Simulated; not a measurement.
# ZrSeS (P3m1) in the unnamed code: settings compared

Aim: see how the results for ZrSeS move with the level of theory and the settings. Levels: HSE06, PBE0. Tasks: band structure.

Everything below comes from runs of the unnamed code. Logs are shortened: lines on timing, memory, paths and dates and some standing lists are left out, and cuts for length are marked.

**1. Starting point**

It takes space group P3m1 (No. 156, trigonal). The conventional cell has a = 3.750 Å, b = 3.750 Å, c = 6.235 Å, α = 90.00°, β = 90.00°, γ = 120.00°. Around Zr (site symmetry 3m) lie 3 S at 2.57 Å and 3 Se at 2.70 Å. Se (site symmetry 3m) has 3 Zr at 2.70 Å as nearest neighbours. S (site symmetry 3m) has 3 Zr at 2.57 Å as nearest neighbours.

The cell comes from a database or a generator and needn't be the stable form of this composition.

**2. Band structure, HSE06**

input

```
crystal:
  lattice:
    - [3.7500238339, 0.0, 0.0]
    - [-1.8750119169, 3.2476159049, 0.0]
    - [0.0, 0.0, 6.2348208942]
  atoms:
    - { symbol: Zr, position: [0.0, 0.0, 0.01250955] }
    - { symbol: Se, position: [0.6666666667, 0.3333333333, 0.75337843] }
    - { symbol: S, position: [0.3333333333, 0.6666666667, 0.23411203] }
hamiltonian:
  xc: hse06
  pseudopotentials: { kind: paw }
kpoints:
  mp_grid: { grid: [6, 6, 4] }
  band_path:
    path:
      - [[0.0, 0.0, 0.0], [0.5, 0.0, 0.0], [0.3333333333, 0.3333333333, 0.0], [0.0, 0.0, 0.0], [0.0, 0.0, 0.5], [0.5, 0.0, 0.5], [0.3333333333, 0.3333333333, 0.5], [0.0, 0.0, 0.5]]
      - [[0.5, 0.0, 0.5], [0.5, 0.0, 0.0]]
      - [[0.3333333333, 0.3333333333, 0.0], [0.3333333333, 0.3333333333, 0.5]]
    npoints: 4
scf:
  occupations: { method: fermi_dirac, width: 0.05 }
  n_extra_bands: 7
output:
  forces: true
  stress: true
  eigenvalues: true
  fatbands: false
```

Potentials or basis: unnamed-code PAW.

The log of the run:

```text
Warning: output.stress: scf.convergence.dr2_threshold = 1e-7 eV (the SCF's general default) is looser than the 3e-10 eV advised for a printed stress (1e-10 eV for each atom of the cell: 3). What an SCF threshold leaves in a stress goes as its square root, and in the free energy as the threshold itself, and one threshold admits the most on a small cell: of the crystals measured, under no hybrid functional and no lock of the moments, on runs that ended without the residual-converged pass, on stresses that held no estimate of that error, the worst erred by over 100 MPa in a component at 1e-7 eV an atom and by under 5 at 1e-10. Set scf.convergence.dr2_threshold to 3e-10 eV or tighter. The threshold is an SCF's pass mark: one that does not reach it within its budget of iterations ends unconverged, or closes short of it on a stop that the run arms, and scf.convergence.dr2_threshold's page says what that costs each kind of run
Warning: output.stress: scf.exx.energy_threshold = 1e-6 eV is looser than the 3e-8 eV advised for a stress under a hybrid functional (1e-8 eV for each atom of the cell: 3). Every SCF of the exchange loop can meet its threshold on dr2 while the loop round them stops early: no threshold on dr2 bounds what that leaves in the stress. Set scf.exx.energy_threshold to 3e-8 eV or tighter. The threshold is the loop's pass mark: a loop that does not reach it within its budget of cycles ends unconverged, and scf.exx.energy_threshold's page has the law
scf.n_extra_bands = 7 over 17 filled bands (N_el = 34.0): the run solves 24 bands
GPUs: using 1 of 1 available (devices: 1).
Engine: dft, x86_64-unknown-linux-gnu
Pseudopotentials: kind: paw
Pseudopotential: Zr, paw, valence charge 12, recommended cutoff 420 eV (normal), Zr.paw
Pseudopotential: Se, paw, valence charge 16, recommended cutoff 420 eV (normal), Se.paw
Pseudopotential: S, paw, valence charge 6, recommended cutoff 420 eV (normal), S.paw
Functional definition: HSE06
  parameter a = 0.25
  parameter omega = 0.11/bohr
  exchange = pbe_x - a*pbe_x_sr(omega) + a*exact_x_sr(omega)
  correlation = pbe_c
device memory: the entry about to start is reckoned to put 0.8 GiB on a device that reports 58.9 GiB free (of which the cap on the GPU budget leaves the run 18.0 GiB)
GPU FFT provider: cuFFT
GPU libraries: cuBLAS 13.8.2, cuFFT 12.4.0, cuSOLVER 12.3.4
Crystal: 3 atoms, lattice volume = 75.932 Å³
Basis set: ecut = 420 eV, 1521 PW (Γ), exchange–correlation on 54×54×90 points (8 copies of the dense FFT grid, shifted against one another)
Bands: 24, of which v1, the nominal top of the filled ones, is band 17 counted from 1 (16 counted from 0)
Symmetry: 6 space group operations
Space group: P3m1 (ITA 156), of the structure as read, at distance tolerance 4.2e-5 Å
k-points: 24 of 144 (time reversal used)
Non-local potential: Zr, projectors of the file, l = 0: 3, l = 1: 2, l = 2: 2, l = 3: 2
Non-local potential: Se, projectors of the file, l = 0: 2, l = 1: 2, l = 2: 3, l = 3: 1
Non-local potential: S, projectors of the file, l = 0: 2, l = 1: 2, l = 2: 2
PAW form: soft (Blöchl's): semilocal exchange-correlation on the pseudo side does not see the compensation charge
PAW frozen core: Zr, regenerated for the run's functional, and the local potential with it (the file was generated under x = pbe(κ = 0.804, μ = 0.2195149727645171), c = pbe(β = 0.06672455060314922))
PAW frozen core: Se, regenerated for the run's functional, and the local potential with it (the file was generated under x = pbe(κ = 0.804, μ = 0.2195149727645171), c = pbe(β = 0.06672455060314922))
PAW frozen core: S, regenerated for the run's functional, and the local potential with it (the file was generated under x = pbe(κ = 0.804, μ = 0.2195149727645171), c = pbe(β = 0.06672455060314922))
PAW one-centre angular grid: Zr, 590 points (default); XC on 64 Gauss nodes
PAW one-centre angular grid: Se, 590 points (default); XC on 64 Gauss nodes
PAW one-centre angular grid: S, 110 points (default); XC on 64 Gauss nodes
Initial density: superposition of atomic densities (neutral atoms: chi_scale 0, normalization atom), corrected by the library's trained network
Initial wavefunctions: pseudopotential atomic-orbital guess
GPU buffer pool allocated for 32805 grid points (all kernels)
GPU transforms: local potential and band sums: pruned to the plane-wave sphere, on 25×25×45
Functional: x = pbe(κ = 0.804, μ = 0.2195149727645171), c = pbe(β = 0.06672455060314922), warm-up for x = pbe(κ = 0.804, μ = 0.2195149727645171) + 0.25 (exact − pbe) at short range (hse, ω = 0.20786987370883472 Å⁻¹), c = pbe(β = 0.06672455060314922); HSE06 as pw.x's `hse` composes it (authors' and Libxc's form: `xc: wpbeh`)
SCF iter   1: F=—  HF=-10559.340128 eV  |F-HF|=—  |Δ(HF+E_count)|=         —  Δρ=1.56e-3  dr2=2.93e-3  ethr=1.77e-3  ⟨swp⟩=7.3  Hψ=2360  notcnv=0
preconditioner: auto → none  [insulator: Δε(μ)=0.694 eV  Ē_g=9.160 eV  σ=0.050 eV  W_gap=1.00  n_scr=22 (ndim 8)  ℏωp=17.0 eV  f_vac=0.070  D(μ)=0.00/eV (n_scr^D=0)]
SCF iter   2: F=—  HF=-10559.340420 eV  |F-HF|=—  |Δ(HF+E_count)|=   2.93e-4  Δρ=9.81e-4  dr2=1.66e-3  ethr=8.63e-6  ⟨swp⟩=5.1  Hψ=1686  notcnv=0  defer=12
iter 3 solved again at ethr=3.13e-7 eV; its pass at ethr=4.89e-6 eV (dr2=1.07e-4 eV) is discarded
SCF iter   3: F=—  HF=-10559.340146 eV  |F-HF|=—  |Δ(HF+E_count)|=   2.75e-4  Δρ=4.62e-4  dr2=1.07e-4  ethr=3.13e-7  ⟨swp⟩=2.9  Hψ=2122  notcnv=0  defer=2
SCF iter   4: F=-10559.340275 eV  HF=-10559.340248 eV  |F-HF|=2.66e-5  |Δ(HF+E_count)|=   1.02e-4  Δρ=1.88e-4  dr2=1.29e-5  ethr=3.13e-7  ⟨swp⟩=3.0  Hψ=1086  notcnv=0
SCF 1 stopped early in 4 iterations: F = -10559.340275 eV  dr2 = 1.29e-5
device memory: the entry about to start is reckoned to put 1.3 GiB (of the 1.4 GiB reckoned in all, the device holds 0.1 GiB already) on a device that reports 58.8 GiB free (of which the cap on the GPU budget leaves the run 17.9 GiB)
GPU FFT provider: cuFFT
GPU libraries: cuBLAS 13.8.2, cuFFT 12.4.0, cuSOLVER 12.3.4
Initial density: handed on by an earlier stage of this run
Initial wavefunctions: those handed on with the density
[... 13 lines left out ...]
SCF iter   8: F=-10563.977677 eV  HF=-10563.977677 eV  |F-HF|=2.20e-7  |Δ(HF+E_count)|=   2.32e-6  Δρ=1.43e-5  dr2=2.14e-6  ethr=2.51e-8  ⟨swp⟩=3.2  Hψ=1338  notcnv=0
SCF 2 stopped early in 8 iterations: F = -10563.977677 eV  dr2 = 2.14e-6
  Residual-converged pass: ⟨swp⟩=4.0  Hψ=1535  notcnv=0  max |occ|·‖R‖ = 6.6e-6 eV (tolerance 6.7e-6 eV)  dr2=2.13e-6  dr2_onsite=5.79e-9  max |Δocc| = 1.4e-13
hybrid outer 1: dexx = +1.369e-2 eV, tail = 6.34e-5 eV
GPU FFT provider: cuFFT
GPU libraries: cuBLAS 13.8.2, cuFFT 12.4.0, cuSOLVER 12.3.4
GPU buffer pool allocated for 32805 grid points (all kernels)
GPU transforms: local potential and band sums: pruned to the plane-wave sphere, on 25×25×45
Exchange kernel: α = 0.2500, screened, ω = 0.2079 Å⁻¹, Wigner–Seitz truncation, v(0) = 1046.5286 eV·Å³, q-mesh 6×6×4, nearest image of the exchange supercell L = 22.50 Å, pair-density grid 18×18×27, without the augmentation charges, whose exchange is taken in its separable form by FFT convolution over the k-point mesh (sized by the pseudopotential files, 24×24×45 at the most), smooth part of the exact exchange by density-matrix convolution in up to 4.90 GiB of GPU memory as planned if the GPU has room (build and FFT work areas not counted)
Frozen-core exchange: fock
SCF iter   1: F=—  HF=-10563.977795 eV  |F-HF|=—  |Δ(HF+E_count)|=         —  Δρ=4.46e-5  dr2=8.06e-7  ethr=9.32e-7  ⟨swp⟩=4.5  Hψ=1231  notcnv=0
preconditioner: auto → none  [insulator: Δε(μ)=1.398 eV  Ē_g=10.597 eV  σ=0.050 eV  W_gap=1.00  n_scr=22 (ndim 8)  ℏωp=17.0 eV  f_vac=0.071  D(μ)=0.00/eV (n_scr^D=0)]
SCF iter   2: F=—  HF=-10563.977795 eV  |F-HF|=—  |Δ(HF+E_count)|=   4.12e-7  Δρ=2.35e-5  dr2=3.17e-7  ethr=2.14e-9  ⟨swp⟩=4.0  Hψ=1557  notcnv=0
SCF iter   3: F=—  HF=-10563.977795 eV  |F-HF|=—  |Δ(HF+E_count)|=   5.42e-8  Δρ=7.25e-6  dr2=8.53e-8  ethr=7.04e-10  ⟨swp⟩=3.0  Hψ=1058  notcnv=0
SCF iter   4: F=—  HF=-10563.977796 eV  |F-HF|=—  |Δ(HF+E_count)|=   4.37e-7  Δρ=6.17e-6  dr2=3.44e-8  ethr=3.54e-11  ⟨swp⟩=5.5  Hψ=2221  notcnv=0  defer=6
SCF iter   5: F=—  HF=-10563.977796 eV  |F-HF|=—  |Δ(HF+E_count)|=   9.42e-9  Δρ=8.40e-7  dr2=1.13e-9  ethr=3.54e-11  ⟨swp⟩=3.0  Hψ=1136  notcnv=0
SCF iter   6: F=-10563.977796 eV  HF=-10563.977796 eV  |F-HF|=2.53e-10  |Δ(HF+E_count)|=   6.45e-9  Δρ=7.39e-7  dr2=4.31e-10  ethr=1.00e-12  ⟨swp⟩=4.0  Hψ=1547  notcnv=0
SCF 3 converged in 6 iterations: F = -10563.977796 eV  dr2 = 4.31e-10
  Residual-converged pass: ⟨swp⟩=2.1  Hψ=986  notcnv=0  max |occ|·‖R‖ = 5.4e-7 eV (tolerance 5.4e-7 eV)  dr2=4.31e-10  dr2_onsite=3.55e-11  max |Δocc| = 8.8e-16
hybrid outer 2: dexx = +5.923e-7 eV, tail = 1.66e-8 eV, Δε = 1.62e-3 eV (about 4.74e-5 eV left of the loop's levels), ΔF = 1.27e-2 eV/Å (tail 1.71e-3)
GPU FFT provider: cuFFT
GPU libraries: cuBLAS 13.8.2, cuFFT 12.4.0, cuSOLVER 12.3.4
GPU buffer pool allocated for 32805 grid points (all kernels)
GPU transforms: local potential and band sums: pruned to the plane-wave sphere, on 25×25×45
Exchange kernel: α = 0.2500, screened, ω = 0.2079 Å⁻¹, Wigner–Seitz truncation, v(0) = 1046.5286 eV·Å³, q-mesh 6×6×4, nearest image of the exchange supercell L = 22.50 Å, pair-density grid 18×18×27, without the augmentation charges, whose exchange is taken in its separable form by FFT convolution over the k-point mesh (sized by the pseudopotential files, 24×24×45 at the most), smooth part of the exact exchange by density-matrix convolution in up to 4.90 GiB of GPU memory as planned if the GPU has room (build and FFT work areas not counted)
Frozen-core exchange: fock
SCF iter   1: F=—  HF=-10563.977796 eV  |F-HF|=—  |Δ(HF+E_count)|=         —  Δρ=1.66e-6  dr2=1.22e-9  ethr=2.45e-10  ⟨swp⟩=8.2  Hψ=1461  notcnv=0
preconditioner: auto → none  [insulator: Δε(μ)=1.398 eV  Ē_g=10.596 eV  σ=0.050 eV  W_gap=1.00  n_scr=22 (ndim 8)  ℏωp=17.0 eV  f_vac=0.071  D(μ)=0.00/eV (n_scr^D=0)]
SCF iter   2: F=-10563.977796 eV  HF=-10563.977796 eV  |F-HF|=2.36e-11  |Δ(HF+E_count)|=  3.20e-10  Δρ=4.97e-7  dr2=1.10e-10  ethr=3.45e-12  ⟨swp⟩=3.6  Hψ=1366  notcnv=0
SCF 4 converged in 2 iterations: F = -10563.977796 eV  dr2 = 1.10e-10
  Residual-converged pass: ⟨swp⟩=2.8  Hψ=1015  notcnv=0  max |occ|·‖R‖ = 6.2e-7 eV (tolerance 6.3e-7 eV)  dr2=1.11e-10  dr2_onsite=1.16e-11  max |Δocc| = 2.9e-17
hybrid outer 3: dexx = +2.978e-10 eV, tail = 2.49e-10 eV, Δε = 3.29e-5 eV (about 6.08e-6 eV left of the loop's levels), ΔF = 9.02e-5 eV/Å (tail 1.87e-4)
device memory: the entry about to start is reckoned to put 0.5 GiB on a device that reports 76.2 GiB free (of which the cap on the GPU budget leaves the run 18.0 GiB)
NSCF: frozen V_eff on 39 k-points, pencils in batches of 32, up to order 108
hybrid SCF converged: 3 outer / 16 inner (+4 warm-up), last move |dexx| = 2.98e-10 eV, tail = 2.49e-10 eV
Stability not checked: this state was not tested for a lower state beside it, because the functional holds exact exchange (a hybrid, or Hartree-Fock), whose exchange loop this test does not read (fock_operator; see scf.lower_state_search)
Free energy (F): -10563.977796 eV
Frozen-core exchange: fock
Harris-Foulkes:  -10563.977796 eV  (|F-HF|=2.36e-11)
Internal energy: -10563.977796 eV  (E = F + TS)
E sigma→0 (E₀):  -10563.977796 eV
Entropy (-TS):   -0.000000 eV (-0.000 meV/atom)
Fermi energy:    7.618534 eV
--- Per-component energies (eV) ---
  E_band       = -633.920200
  E_kinetic    = 555.922584
  E_local      = -4008.846598  (includes V_loc(G=0)·N_el)
  E_nonlocal   = -491.968406
  E_hartree    = 1814.457082
  E_xc         = -292.050302
  E_vxc        = -301.647958  (∫ρ·V_xc dr)
  E_exx        = -111.019995  (= α·E_x^exact, valence–valence)
  E_paw        = -5427.248173  (= ΣΔE_a)
  E_vpaw       = 205.746484  (= ΣTr[D̂ρ^β])
  E_aug_tail   = -0.000563  (compensation charges beyond the density's cutoff)
  E_ewald      = -2601.664997
  E_core_change = -1.558428  (= ΣΔE_core)
  E_smearing   = -0.000000  (= −TS)
  E_closure    = 0.000000  (closes the sum)
  Σ components = -10563.977796   (vs F -10563.977796, Δ=0.00e0)
--- Forces (eV/Å), atoms counted from 1 ---
  atom   1  Zr     0.00000000    -0.00000000    -0.01019007
  atom   2  Se    -0.00000000     0.00000000     0.15820858
  atom   3  S      0.00000000    -0.00000000    -0.14803613
  max |Σ_I F_I| component: 1.76e-5 eV/Å
--- Stress (GPa, compression-positive) ---
       -0.871824      -0.000000      -0.000000
       -0.000000      -0.871824       0.000000
       -0.000000       0.000000      -0.246930
  P = ⅓ Tr σ = -0.6635 GPa (-6.635 kbar)
--- Band table (eV; the first three rows and the last of 24) ---
  k-point 0: bands = ["-45.8684", "-43.2816", "-43.2816", "-43.2754", "-43.2754", "-43.2733", "-22.5242", "-22.3777", "-22.3777", "-7.3278", "-5.8953", "2.0050", "3.6764", "3.6764", "6.6787", "6.9233", "6.9233", "8.9892", "8.9892", "9.7849", "12.4565", "12.4565", "12.8094", "13.3578"]
  k-point 1: bands = ["-45.8684", "-43.2816", "-43.2816", "-43.2753", "-43.2753", "-43.2733", "-22.5243", "-22.3777", "-22.3777", "-7.2416", "-6.0317", "2.3991", "3.6900", "3.6900", "5.8659", "6.8697", "6.8697", "8.9780", "8.9780", "10.0099", "12.6057", "12.6057", "13.2232", "13.8683"]
  k-point 2: bands = ["-45.8684", "-43.2816", "-43.2816", "-43.2753", "-43.2753", "-43.2733", "-22.5243", "-22.3777", "-22.3777", "-7.1336", "-6.1883", "2.9748", "3.7038", "3.7038", "4.9801", "6.8172", "6.8172", "8.9664", "8.9664", "10.1273", "12.7640", "12.7640", "13.4957", "14.9455"]
  k-point 23: bands = ["-45.8510", "-43.2813", "-43.2800", "-43.2752", "-43.2750", "-43.2728", "-22.5558", "-22.5452", "-22.4627", "-6.1721", "-5.7768", "2.7734", "3.0777", "3.2276", "4.5495", "4.7285", "4.8151", "9.7854", "10.2410", "10.4669", "12.6706", "13.1764", "15.6458", "15.7177"]
```

Run time: 81 s. Hardware: 1 × NVIDIA H100 80GB HBM3 with 2 threads of AMD EPYC 7R13 (Zen 3), shared host; peak memory 3.3 GiB.

What came out:

- Free energy: -10563.9778 eV
- Pressure: -0.7 GPa
- Largest force: 0.158 eV/Å
- Band gap on the k mesh: 1.40 eV, indirect (least direct gap 2.07 eV)
- Band gap along the path: 1.40 eV, indirect (least direct gap 2.07 eV)

Forces in eV/Å, atoms in the order of the input:
```
Zr   0.000  0.000 -0.010
Se   0.000  0.000  0.158
S    0.000  0.000 -0.148
```

Stress tensor (GPa, compression positive):
```
-0.87  0.00  0.00
 0.00 -0.87  0.00
 0.00  0.00 -0.25
```

Levels at the corners of the path, in eV from the valence-band top:
```
point  band 15  band 16  band 17  band 18  band 19  band 20
    Γ    -0.24     0.00     0.00     2.07     2.07     2.86
    M    -2.85    -2.05    -1.31     1.56     3.81     4.11
    K    -2.62    -2.24    -1.94     2.79     3.49     3.96
    Γ    -0.24     0.00     0.00     2.07     2.07     2.86
    A    -1.94    -0.11    -0.11     2.04     2.04     3.20
    L    -2.69    -1.17    -1.12     1.40     3.80     4.09
    H    -2.37    -2.19    -2.11     2.86     3.32     3.54
    A    -1.94    -0.11    -0.11     2.04     2.04     3.20
    L    -2.69    -1.17    -1.12     1.40     3.80     4.09
    M    -2.85    -2.05    -1.31     1.56     3.81     4.11
    K    -2.62    -2.24    -1.94     2.79     3.49     3.96
    H    -2.37    -2.19    -2.11     2.86     3.32     3.54
```

Caveat: this functional lacks dispersion, which binds the layers, so the pressure and a relaxed spacing across them are unreliable; the PAW data sets come from PBE, with cores solved anew for the run's functional, which leaves a small shift of forces and pressure; the thresholds are loose for stress.

**3. Band structure, PBE0**

input, as its differences from that of step 2:

```diff
@@ -10,3 +10,3 @@
 hamiltonian:
-  xc: hse06
+  xc: pbe0
   pseudopotentials: { kind: paw }
```

Potentials or basis: unnamed-code PAW.

Wall time 74 s (1 × NVIDIA H100 80GB HBM3 with 2 threads of AMD EPYC 7R13 (Zen 3), shared host); peak memory 3.2 GiB.

The run converged. Its results:

| Item | Value |
| --- | --- |
| Free energy | -10563.8182 eV |
| Pressure | -0.7 GPa |
| Largest force | 0.158 eV/Å |
| Band gap on the k mesh | 2.05 eV, indirect (least direct gap 2.72 eV) |
| Band gap along the path | 2.05 eV, indirect (least direct gap 2.72 eV) |

Forces on the atoms (eV/Å):
```
Zr   0.000  0.000 -0.017
Se   0.000  0.000  0.158
S    0.000  0.000 -0.142
```

Stress tensor (GPa, compression positive):
```
-0.89  0.00  0.00
 0.00 -0.89  0.00
 0.00  0.00 -0.27
```

Levels at the corners of the path, in eV from the valence-band top:
| point | band 14 | band 15 | band 16 | band 17 | band 18 | band 19 | band 20 | band 21 |
| --- | --- | --- | --- | --- | --- | --- | --- | --- |
| Γ | -3.33 | -0.27 | 0.00 | 0.00 | 2.72 | 2.72 | 3.54 | 6.22 |
| M | -3.06 | -2.93 | -2.11 | -1.34 | 2.22 | 4.50 | 4.80 | 6.90 |
| K | -3.67 | -2.69 | -2.30 | -2.01 | 3.47 | 4.19 | 4.66 | 5.93 |
| Γ | -3.33 | -0.27 | 0.00 | 0.00 | 2.72 | 2.72 | 3.54 | 6.22 |
| A | -3.30 | -2.02 | -0.11 | -0.11 | 2.70 | 2.70 | 3.89 | 6.54 |
| L | -3.16 | -2.76 | -1.20 | -1.16 | 2.05 | 4.48 | 4.79 | 6.49 |
| H | -3.79 | -2.45 | -2.26 | -2.17 | 3.54 | 4.01 | 4.24 | 6.44 |
| A | -3.30 | -2.02 | -0.11 | -0.11 | 2.70 | 2.70 | 3.89 | 6.54 |
| L | -3.16 | -2.76 | -1.20 | -1.16 | 2.05 | 4.48 | 4.79 | 6.49 |
| M | -3.06 | -2.93 | -2.11 | -1.34 | 2.22 | 4.50 | 4.80 | 6.90 |
| K | -3.67 | -2.69 | -2.30 | -2.01 | 3.47 | 4.19 | 4.66 | 5.93 |
| H | -3.79 | -2.45 | -2.26 | -2.17 | 3.54 | 4.01 | 4.24 | 6.44 |

Caveat: this functional lacks dispersion, which binds the layers, so the pressure and a relaxed spacing across them are unreliable; the PAW data sets come from PBE, with cores solved anew for the run's functional, which leaves a small shift of forces and pressure; the thresholds are loose for stress.
